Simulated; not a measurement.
**MgAu as a host for H**

The calculation used DFT PBE, scalar-relativistic, plane waves, PAW.

Cutoff 420 eV; k points 12×12×12 on the computed 2-atom cell (Γ-centred); Gaussian smearing, width 0.10 eV; no spin polarisation for the host; each changed cell takes a mesh and smearing chosen by its own gap and starts from the host's moments or customary ones, or runs without spin. Cells and atoms are relaxed to the nearest stationary point that keeps the symmetry of their start (forces under 0.02 to 0.04 eV/Å, stress under 0.1 to 0.2 GPa); energies are at zero smearing, without zero-point or thermal terms.

Relaxed host (gap on the mesh 0 eV):

```yaml
crystal:
  lattice:
    - [3.30657, 0.00000, 0.00000]
    - [0.00000, 3.30657, 0.00000]
    - [0.00000, 0.00000, 3.30657]
  atoms:
    - { symbol: Mg, position: [0.50000, 0.50000, 0.50000] }
    - { symbol: Au, position: [0.00000, 0.00000, 0.00000] }
```

Cases: (1) 1 H in a 2×2×1 repeat of the cell, at (0.000 0.125 0.500) in fractions of that repeat, 1.85 Å from the nearest atom of the relaxed host.

Q: Give the energy per H taken from half an H2 molecule (negative: uptake is favourable), the swelling and the final surroundings.

A:
| case | formula | energy per H (eV) | ΔV (%) | principal strains (%) | nearest host atoms of the first H | gap (eV) |
| --- | --- | --- | --- | --- | --- | --- |
| 1 | Mg4HAu4 | 0.80 | +3.2 | +9.7 -3.0 -3.0 | 2 (Au) from 1.81 Å | 0 |

Each ion keeps what symmetry its start has, so a lower place off a symmetric site can be missed, above all for H.

Relaxed structure of case 1:

```
Mg Au H
1.0
     6.41460    0.00000    0.00000
     0.00000    6.41440    0.00000
     0.00000    0.00000    3.62722
Mg Au H
4 4 1
Direct
  0.25479 0.26864 0.50000
  0.25476 0.75912 0.50000
  0.74521 0.26864 0.50000
  0.74524 0.75912 0.50000
  0.50000 0.01383 0.00000
  0.50000 0.51384 0.00000
  0.00000 0.01390 0.00000
  0.00000 0.51394 0.00000
  0.00000 0.01397 0.50000
```

Spin-orbit coupling is left out.

Cost: 2 runs of about 11 core-minutes in all, on Arm Neoverse V1 (shared hosts).